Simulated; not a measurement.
# Th2SbN2 under changes of volume

One of the cells (22.692 Å³/atom); the others are scaled copies at fixed shape and fractional positions:

```xyz
5
Lattice="-2.0379 2.0379 6.8299 2.0379 -2.0379 6.8299 2.0379 2.0379 -6.8299" Properties=species:S:1:pos:R:3 pbc="T T T"
Th    0.0000    0.0000    8.9609
Th    0.0000    0.0000    4.6990
Sb    0.0000    0.0000    0.0000
N     0.0000    2.0379    3.4150
N     2.0379    0.0000    3.4150
```

| Quantity | Value |
| --- | --- |
| Program | unnamed code |
| Functional | PBE |
| Potentials or basis | built-in PAW |
| Cutoff | 420 eV (not typed: the program's choice for these potentials) |
| k mesh | 9 × 9 × 9 |
| Occupations | fermi-dirac, width 0.05 eV |
| Spin | no spin polarisation |

| volume (Å³/atom) | energy over the lowest point (meV/atom) | pressure (GPa) | largest force (eV/Å) |
| --- | --- | --- | --- |
| 21.357 | 0.00 | 0.5 | 2.151 |
| 21.802 | 2.08 | -1.9 | 2.439 |
| 22.247 | 10.64 | -4.2 | 2.702 |
| 22.692 | 25.03 | -6.1 | 2.943 |
| 23.137 | ? | ? | ? |
| 23.582 | 69.00 | -9.5 | 3.365 |

Q: What does the run at 23.137 Å³/atom give?

A: Energy over the lowest point 44.66 meV/atom; pressure -7.9 GPa; largest force 3.163 eV/Å.

Worked out: A Birch-Murnaghan fit of order 3 (a polynomial in V^(-2/3)) to the other rows has its minimum at 21.44 Å³/atom with B0 = V·E''(V) = 122 GPa and B' = 4.2 at fixed shape and positions, which overstates the stiffness. It gives 44.66 meV/atom at 23.137 Å³/atom, against the run's 44.66, and -dE/dV = -7.9 GPa, against -7.9.

Energies are extrapolated to zero smearing.

Caveats: forces of over 1 eV/Å show positions far from the minimum, so gaps and moduli don't describe the material at rest.

Cost: 6 timed runs behind this (PBE single point; inputs of 5 atoms) took 9.4 to 14 s of wall time each (median 9.9 s), on 2 threads of Arm Neoverse V1. Launch command: `dft run input.yaml --threads 2 --pin off --max-ram 5120MiB --backend cpu --events-out ev --progress --plain --runs-dir out`. The hosts were shared, so the times are rough. The program was a development build.
